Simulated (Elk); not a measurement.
**PbSe (Clausthalite) under changes of volume**

One of the cells (28.671 Å³/atom); the others are scaled copies at fixed shape and fractional positions:

```
Pb Se
1.0
     0.00000    3.06065    3.06065
     3.06065    0.00000    3.06065
     3.06065    3.06065    0.00000
Pb Se
1 1
Cartesian
  0.0000 0.0000 0.0000
  3.0606 3.0606 3.0606
```

```yaml
Program: Elk 11.2.3 (patched build)
Functional: LDA
Potentials_or_basis: APW+lo converged
rgkmax: 10
k_mesh: 8 × 8 × 8
Occupations: fermi-dirac, width 0.05 eV
Spin: no spin polarisation
```

```tsv
volume (Å³/atom)	energy over the lowest point (meV/atom)	gap on the mesh (eV)
26.951	2.49	0.03
27.524	0.00	0.04
28.097	?	?
28.671	7.38	0.18
29.244	16.45	0.24
29.818	28.68	0.30
30.391	43.69	0.35
```

Q: What does the run at 28.097 Å³/atom give?

A: Energy over the lowest point 1.77 meV/atom; gap on the mesh 0.12 eV.

Worked out: A Birch-Murnaghan fit of order 3 (a polynomial in V^(-2/3)) to the other rows has its minimum at 27.56 Å³/atom with B0 = V·E''(V) = 57 GPa and B' = 4.0. It gives 1.76 meV/atom at 28.097 Å³/atom, against the run's 1.77.

Energies are extrapolated to zero smearing.

Caveats: spin-orbit coupling is left out, which as a rule narrows the gap of such compounds by several tenths of an eV; some core charge leaks from the spheres.

A mesh can miss the band edges.

Run times: 7 timed runs behind this (LDA equation of state; inputs of 2 atoms) took 38 to 41 s of wall time each (median 40 s), on 2 threads of Arm Neoverse V1. Launch command: `OMP_NUM_THREADS=2 elk`. The hosts were shared, so the times are rough.
